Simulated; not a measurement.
# HgS: band structure with r2SCAN

Crystal: HgS.

```
Hg S
1.0
     0.00000    2.92585    2.92585
     2.92585    0.00000    2.92585
     2.92585    2.92585    0.00000
Hg S
1 1
Direct
  0.00000 0.00000 0.00000
  0.75000 0.75000 0.75000
```

Measurements of this composition are mostly on another form, of space group No. 152.

| Property | Result |
| --- | --- |
| Program | unnamed code |
| Task | band structure |
| Functional | r2SCAN |
| Potentials or basis | built-in PAW |
| Cutoff | 500 eV (not typed: the program's choice for these potentials) |
| k mesh | 8 × 8 × 8 |
| Occupations | fermi-dirac, width 0.05 eV |
| Spin | no spin polarisation |
| Path | [["G", "X", "W", "K", "G", "L", "U", "W", "L", "K"], ["U", "X"]] |
| Points for each segment of the path | 14 |

```yaml
Pressure: 2.5 GPa
Band_gap_on_the_k_mesh: none (metal or under the smearing width)
```

Levels at the corners of the path, in eV from the Fermi level:
```tsv
point	band 10	band 11	band 12	band 13	band 14	band 15	band 16	band 17
Γ	-6.48	-0.21	-0.06	-0.06	-0.06	6.38	6.38	6.38
X	-6.03	-5.03	-2.47	-2.47	3.44	3.66	8.86	10.86
W	-5.68	-5.33	-2.96	-2.47	4.11	5.54	7.20	8.12
K	-5.81	-5.29	-3.02	-2.01	3.58	4.97	8.43	8.97
Γ	-6.48	-0.21	-0.06	-0.06	-0.06	6.38	6.38	6.38
L	-6.06	-5.71	-1.07	-1.07	1.84	7.11	7.11	7.26
U	-5.81	-5.29	-3.02	-2.01	3.58	4.97	8.43	8.97
W	-5.68	-5.33	-2.96	-2.47	4.11	5.54	7.20	8.12
L	-6.06	-5.71	-1.07	-1.07	1.84	7.11	7.11	7.26
K	-5.81	-5.29	-3.02	-2.01	3.58	4.97	8.43	8.97
U	-5.81	-5.29	-3.02	-2.01	3.58	4.97	8.43	8.97
X	-6.03	-5.03	-2.47	-2.47	3.44	3.66	8.86	10.86
```

It took 17 s on 2 threads of Intel(R) Xeon(R) Processor @ 2.50GHz (Skylake/Cascade Lake), with other jobs on the host, peak memory 0.5 GiB.

Caveat: spin-orbit coupling is left out, which moves the levels of the heavy elements; the PAW data sets come from PBE, with cores solved anew for the run's functional, which leaves a small shift of forces and pressure.
